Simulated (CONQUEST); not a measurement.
## GaAs under changes of volume

One of the cells (22.742 Å³/atom); the others are scaled copies at fixed shape and fractional positions:

```xyz
8
Lattice="3.9936 0.0000 0.0000 0.0000 6.5861 0.0000 0.0000 0.0000 6.9171" Properties=species:S:1:pos:R:3 pbc="T T T"
As    0.0000    5.7564    2.3057
As    1.9968    5.7564    5.7643
As    0.0000    2.4633    4.6114
As    1.9968    2.4633    1.1529
Ga    0.0000    3.2929    2.3057
Ga    1.9968    3.2929    5.7643
Ga    0.0000    6.5860    4.6114
Ga    1.9968    6.5860    1.1529
```

Measurements of this composition are mostly on another form, of space group No. 216.

```yaml
Program: CONQUEST 1.3
Functional: PBE
Potentials_or_basis: PseudoDojo NC PBE, DZ, grid of 40 × 64 × 72 points
k_mesh: 7 × 4 × 4
Occupations: fermi-dirac, width 0.05 eV
Spin: no spin polarisation
```

```csv
volume (Å³/atom),energy over the lowest point (meV/atom),pressure (GPa),gap on the mesh (eV)
21.377,?,?,?
21.832,45.31,7.4,0.80
22.287,27.28,5.4,0.63
22.742,14.54,3.6,0.47
23.197,6.18,2.3,0.31
23.652,1.38,1.1,0.17
24.106,0.00,-0.1,none
```

Q: What does the run at 21.377 Å³/atom give?

A: Energy over the lowest point 68.93 meV/atom; pressure 9.3 GPa; gap on the mesh 0.97 eV.

Worked out: A Birch-Murnaghan fit of order 3 (a polynomial in V^(-2/3)) to the other rows has its minimum at 24.12 Å³/atom, just outside them, with B0 = V·E''(V) = 50 GPa (rough, since the energies scatter) at fixed shape and positions, which overstates the stiffness. It gives 69.29 meV/atom at 21.377 Å³/atom, against the run's 68.93, and -dE/dV = 9.6 GPa, against 9.3.

Energies are extrapolated to zero smearing.

Caveats: the atomic basis is small; the basis of atomic orbitals isn't converged, which shifts pressures, moduli and gaps; an odd mesh through Γ misses points on the zone boundary, where band edges often lie (some runs); the real-space grid is too coarse here: the forces don't sum to zero and aren't listed, and the energy moves when atoms move against the grid (some runs). Spin-orbit coupling on As, Ga is left out.

A gap of «none» marks a metal or a gap under the smearing width.

Run times: 7 timed runs behind this (PBE equation of state) took 34 to 40 s of wall time each (median 36 s), on one thread of AMD EPYC 9R45 (Zen 5). Launch command: `Conquest`. The hosts were shared with other jobs.
